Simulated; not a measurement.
Equilibrium volume of NbRu by functional

```
Nb Ru
1.0
     3.18400    0.00000    0.00000
     0.00000    3.18400    0.00000
     0.00000    0.00000    3.18400
Nb Ru
1 1
Direct
  0.00000 0.00000 0.00000
  0.50000 0.50000 0.50000
```

The cell is COD entry 1523398, as deposited and not checked against the literature; nothing was relaxed.

Spin polarisation is left out, and whether a magnetic state lies lower isn't shown here.

All-electron LAPW, scalar-relativistic.

Settings: a Γ-centred 10×10×10 k mesh, Fermi–Dirac smearing of 0.05 eV, basis error target 0.25 meV/atom, no spin polarisation.

With PBE, a Birch–Murnaghan fit over five volumes gives V0 = 15.99 Å³/atom, B0 = 233.3 GPa and B0′ = 4.31. At the listed cell (16.14 Å³/atom) the functionals give these pressures:

```tsv
functional	P (GPa)
PBE	-2.19
LDA	-14.23
PBEsol	-9.74
r²SCAN	-5.47
```

Problem. Taking the stiffness at this cell, B = B0 + B0′P = 223.8 GPa, to hold for all functionals, estimate each one's zero-pressure volume for this shape.

Solution. Murnaghan's form from the cell, V0 = V (1 − B0′P/B)^(−1/B0′), gives LDA 15.26, PBEsol 15.51, r²SCAN 15.77 Å³/atom, against 15.99 for PBE; in length, LDA -1.5 %, PBEsol -1.0 %, r²SCAN -0.5 % from PBE. Each functional's own stiffness differs, by 20 to 30 % at times, and the shifts of volume are uncertain by as much.

Problem. A second PBEsol run at V/V(cell) = 0.96 gives -0.28 GPa. Use both PBEsol points to improve its estimate.

Solution. The mean modulus over that step is −ΔP/Δln V = 232 GPa. A Murnaghan curve with the same B0′ through both points has B0 = 254 GPa and V0 = 15.48 Å³/atom, which replaces the first estimate of 15.51.

Problem. A second r²SCAN run at V/V(cell) = 1.04 gives -13.55 GPa. Use both r²SCAN points to improve its estimate.

Solution. The mean modulus over that step is −ΔP/Δln V = 206 GPa. A Murnaghan curve with the same B0′ through both points has B0 = 247 GPa and V0 = 15.77 Å³/atom, which confirms the first estimate of 15.77.

Timing: 10 timed runs behind this (inputs of 2 atoms) needed 12 to 40 s of wall time each (median 21 s), on one thread (processor not recorded). The program was a development build.
